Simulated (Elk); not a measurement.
YN:

```
Y N
1.0
     0.00000    2.43850    2.43850
     2.43850    0.00000    2.43850
     2.43850    2.43850    0.00000
Y N
1 1
Direct
  0.00000 0.00000 0.00000
  0.50000 0.50000 0.50000
```

Base run:

| Quantity | Value |
| --- | --- |
| Program | Elk 11.2.3 (patched build) |
| Functional | PBE |
| Potentials or basis | APW+lo converged |
| rgkmax | 10 |
| k mesh | 9 × 9 × 9 |
| Occupations | fermi-dirac, width 0.05 eV |
| Spin | no spin polarisation |

Its results: band gap on the k mesh 0.24 eV, indirect (least direct gap 0.64 eV).

**Question.** The run is repeated on the same cell with these changes: functional from PBE to PBEsol; muffin-tin radii from Y 2.55, N 1.76 bohr to N 1.76, Y 2.55 bohr. What comes out?

**Answer.** Band gap on the k mesh 0.16 eV, indirect (least direct gap 0.56 eV).

Caveats: an odd mesh through Γ misses points on the zone boundary, where band edges often lie.

Not every run made on this cell is shown here.

Wall time of the runs with 2 atoms in the input: PBEsol single point, 22 s on 4 threads of Arm Neoverse V2; PBE single point, 27 s on 4 threads of Arm Neoverse V1. Launch command: `OMP_NUM_THREADS=4 elk`. This isn't a like-for-like benchmark. The hosts were shared, so the times are rough.
